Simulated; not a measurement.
# All-electron card of LiHO

```
Li H O
1.0
     3.54600    0.00000    0.00000
     0.00000    3.54600    0.00000
     0.00000    0.00000    4.33400
Li H O
2 2 2
Direct
  0.00000 0.00000 0.00000
  0.50000 0.50000 0.00000
  0.00000 0.50000 0.40720
  0.50000 0.00000 0.59280
  0.00000 0.50000 0.19410
  0.50000 0.00000 0.80590
```

Atoms are numbered in the order listed.

Conventional cell: a = 3.546 Å, b = 3.546 Å, c = 4.334 Å, α = 90.00°, β = 90.00°, γ = 90.00°. Around Li (atom 1) lie 4 O at 1.96 Å. Around H (atom 3) lie 1 O at 0.92 Å. O (atom 5) has 1 H at 0.92 Å as nearest neighbours.

The cell comes from COD entry 9008958, which wasn't checked; take it as a given geometry.

All numbers are computed: DFT, PBE, all-electron LAPW, scalar-relativistic; DFT, PBE, PAW with the program's default frozen-core files, scalar-relativistic.

For LAPW: a Γ-centred 7×7×6 k mesh, Fermi–Dirac smearing of 0.02 eV, basis error target 0.5 meV/atom, no spin polarisation. PAW takes a cutoff of 420 eV at this cell. The runs share mesh, smearing and spin set-up. Values come from LAPW unless marked.

```yaml
Bader_charges_from_the_PAW_run: Li1 +0.88, H3 +0.54, O5 -1.42 e
Band_gap: 4.30 eV, direct at Γ
Largest_force: 2.501 eV/Å on H3
Volume_per_atom: 9.08 Å³
```

Pressure at this cell: what does the calculation give?

5.37 GPa.

Predict this quantity. Löwdin charges (with 0.23 e of the cell spilling out of the atomic basis, so their sizes and signs hang on that basis).

Li1 0.76, H3 0.37, O5 -1.02 e.

Give the computed value. Stress xx, yy, zz (compression positive).

0.73, 0.73, 14.63 GPa.

Of two timed runs behind this (inputs of 6 atoms), the shorter needed 29 s of wall time and the longer 54 s, on 2 threads (processor not recorded). The program was a development build.
